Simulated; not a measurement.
# TiAu: the crystal squeezed far

The task here is to estimate one member of a computed series from the others.

Computed with an electronic-structure code (DFT r²SCAN, with the methods named in each step, unless a step's input says otherwise).

1 further run of the same task is left out (it didn't finish).

### The structure to begin with

Symmetry: Pm-3m, No. 221, cubic system. Conventional cell: a = 3.254 Å, b = 3.254 Å, c = 3.254 Å, α = 90.00°, β = 90.00°, γ = 90.00°. Ti (site symmetry m-3m) is surrounded by 8 Au at 2.82 Å. Au (site symmetry m-3m) has 8 Ti at 2.82 Å as nearest neighbours.

As a file:

```cif
data_structure
_symmetry_space_group_name_H-M 'Pm-3m'
_symmetry_Int_Tables_number 221
_cell_length_a 3.2540
_cell_length_b 3.2540
_cell_length_c 3.2540
_cell_angle_alpha 90.000
_cell_angle_beta 90.000
_cell_angle_gamma 90.000
_cell_volume 34.46
loop_
_atom_site_label
_atom_site_type_symbol
_atom_site_symmetry_multiplicity
_atom_site_Wyckoff_symbol
_atom_site_fract_x
_atom_site_fract_y
_atom_site_fract_z
_atom_site_occupancy
Ti1 Ti 1 b 0.50000 0.50000 0.50000 1
Au1 Au 1 a 0.00000 0.00000 0.00000 1
```

The file gives the conventional cell by its symmetry; the runs use the cell typed in the input.

Whether this phase is the stable one at these pressures isn't tested.

Atoms are numbered in the order of the input: Ti1, Au2.

The first run:

Contents of input.yaml:

```yaml
crystal:
  lattice:
    - [3.254, 0.0, 0.0]
    - [0.0, 3.254, 0.0]
    - [0.0, 0.0, 3.254]
  atoms:
    - { symbol: Ti, position: [0.5, 0.5, 0.5] }
    - { symbol: Au, position: [0.0, 0.0, 0.0] }
kpoints:
  mp_grid: { grid: [11, 11, 11] }
  band_path:
    path:
      - [0.0, 0.0, 0.0]
      - [0.0, 0.5, 0.0]
      - [0.5, 0.5, 0.0]
      - [0.0, 0.0, 0.0]
      - [0.5, 0.5, 0.5]
      - [0.0, 0.5, 0.0]
      - [0.5, 0.5, 0.5]
      - [0.5, 0.5, 0.0]
    npoints: 14
scf:
  occupations: { method: fermi_dirac, width: 0.05 }
hamiltonian:
  xc: r2scan
  pseudopotentials: { kind: all_electron, lapw: { basis_error: 0.001 } }
output:
  forces: true
  stress: true
  eigenvalues: true
  populations: true
```

On the command line:

```bash
$ dft run input.yaml --threads 1 --pin off --max-ram 2048MiB --backend cpu --events-out ev --progress --plain --runs-dir out
```

Among the steps run: The reference volume, LAPW; Volume scaled by 1, crystal datasets; Volume scaled by 0.9, LAPW; Volume scaled by 0.6, LAPW; Volume scaled by 0.5, LAPW; Volume scaled by 0.5, crystal datasets.

One of the session's tables, all rows but one given; the rest of the session is left out.

```
          method  volume over the first  volume (Å³/atom)  pressure (GPa)
            LAPW                      1            17.228           -1.68
            LAPW                    0.9            15.505           18.29
            LAPW                    0.6            10.337          235.21
            LAPW                    0.5                 ?               ?
             PAW                      1            17.228           -1.66
             PAW                    0.9            15.505           18.29
             PAW                    0.6            10.337          235.27
             PAW                    0.5             8.614          465.15
crystal datasets                      1            17.228           -1.66
crystal datasets                    0.5             8.614          464.73
```

Estimate the missing values for LAPW, 0.5.

**Answer.** volume (Å³/atom): 8.614; pressure (GPa): 464.72.

Caveats from the session: Rows by PAW come from runs of the same series that aren't printed here. Warnings in the runs' records: gradients without spin orbit, crystal datasets made.

Timing: 10 timed runs behind this (inputs of 2 atoms) took 5.2 to 27 s of wall time each (median 14 s), on one thread of Intel Xeon Platinum 8488C (Sapphire Rapids). The hosts were shared with other jobs. The program was a development build.
